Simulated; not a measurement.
**Sr-87 fingerprints of the forms of SrLu2O4**

Level of theory: DFT, r2SCAN, plane waves and PAW, scalar-relativistic, 500 eV cutoff. Q(Sr-87) = 305.0 mb, I = 9/2. The cells come from the Materials Project (computed, not necessarily observed phases), with the atoms as given. Calculated pressures reach 3 GPa in size and forces 0.4 eV/Å in them. Spin–orbit coupling is left out, which moves gradients at and beside heavy atoms (Lu) by some per cent and at some sites by far more.

(1) Rank the structures by their largest Sr-87 |C_Q|, smallest first.
A.
SrLu2O4
```cif
data_SrLu2O4
_symmetry_space_group_name_H-M 'Cmcm'
_symmetry_Int_Tables_number 63
_cell_length_a 3.3126
_cell_length_b 10.9466
_cell_length_c 11.0249
_cell_angle_alpha 90.000
_cell_angle_beta 90.000
_cell_angle_gamma 90.000
loop_
_atom_site_label
_atom_site_type_symbol
_atom_site_symmetry_multiplicity
_atom_site_Wyckoff_symbol
_atom_site_fract_x
_atom_site_fract_y
_atom_site_fract_z
Sr Sr 4 c 0.5000 0.1107 0.7500
Lu Lu 8 f 0.5000 0.6340 0.4283
O7 O 4 b 0.5000 0.0000 0.5000
O9 O 4 c 0.5000 0.5539 0.2500
O10 O 8 f 0.5000 0.7362 0.6068
```
B.
SrLu2O4
```cif
data_SrLu2O4
_symmetry_space_group_name_H-M 'Fd-3m:1'
_symmetry_Int_Tables_number 227
_cell_length_a 9.5470
_cell_length_b 9.5470
_cell_length_c 9.5470
_cell_angle_alpha 90.000
_cell_angle_beta 90.000
_cell_angle_gamma 90.000
loop_
_atom_site_label
_atom_site_type_symbol
_atom_site_symmetry_multiplicity
_atom_site_Wyckoff_symbol
_atom_site_fract_x
_atom_site_fract_y
_atom_site_fract_z
Sr Sr 8 b 0.0000 0.0000 0.5000
Lu Lu 16 c 0.3750 0.3750 0.1250
O O 32 e 0.3935 0.6065 0.1065
```

Answers

(1) B (0 MHz), A (41.1 MHz).

Of two timed runs behind this (inputs of 14 atoms), the shorter needed 52 s of wall time and the longer 2.3 min, on one thread of Arm Neoverse V1. Launch command: `dft run input.yaml --threads 1 --pin off --max-ram 2560MiB --backend cpu --events-out ev --progress --plain --runs-dir out`. The hosts were shared, and the program was a development build.
